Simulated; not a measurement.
**ZnCdSeS: single point with PBE**

The system is ZnCdSeS.

```
Cd Se Zn S
1.0
     4.10752    0.00000    0.00000
    -2.05376    3.55722    0.00000
     0.00000    0.00000    6.82765
Cd Se Zn S
1 1 1 1
Direct
  0.00000 0.00000 0.51697
  0.33333 0.66667 0.35357
  0.33333 0.66667 0.98950
  0.00000 0.00000 0.89196
```

The cell comes from a database or a generator and needn't be the stable form of this composition.

```yaml
Program: an electronic-structure code
Task: single point
Functional: PBE
Potentials_or_basis: built-in PAW
Cutoff: "420 eV (not typed: the program's choice for these potentials)"
k_mesh: 8 × 8 × 4
Occupations: fermi-dirac, width 0.05 eV
Spin: no spin polarisation
```

- Pressure: -0.4 GPa
- Largest force: 0.037 eV/Å
- Band gap on the k mesh: 0.58 eV, direct

Forces in eV/Å, atoms in the order of the input:
```
Cd   0.000  0.000 -0.003
Se   0.000  0.000 -0.013
Zn   0.000  0.000  0.037
S    0.000  0.000 -0.020
```

Stress tensor (GPa, compression positive):
```
-0.49  0.00  0.00
 0.00 -0.49  0.00
 0.00  0.00 -0.35
```

Levels at points of the mesh, in eV from the valence-band top:
| k point | band 24 | band 25 | band 26 | band 27 | band 28 | band 29 | band 30 | band 31 |
| --- | --- | --- | --- | --- | --- | --- | --- | --- |
| (0.00, 0.00, 0.00) | -1.38 | -0.55 | 0.00 | 0.00 | 0.58 | 2.45 | 5.65 | 5.65 |
| (0.00, 0.00, -0.50) | -1.28 | -1.28 | -0.14 | -0.14 | 1.87 | 2.94 | 5.00 | 5.79 |
| (0.00, -0.50, 0.00) | -3.09 | -2.37 | -1.76 | -0.79 | 2.81 | 3.44 | 4.56 | 6.12 |
| (0.00, -0.50, -0.50) | -2.16 | -1.83 | -1.68 | -1.09 | 2.57 | 2.90 | 4.21 | 5.24 |

Run time: 5 s on 2 threads of Arm Neoverse V1 (shared host), peak memory 0.41 GiB.

Expect the measured gap to be larger: semilocal functionals such as PBE lack the derivative discontinuity.
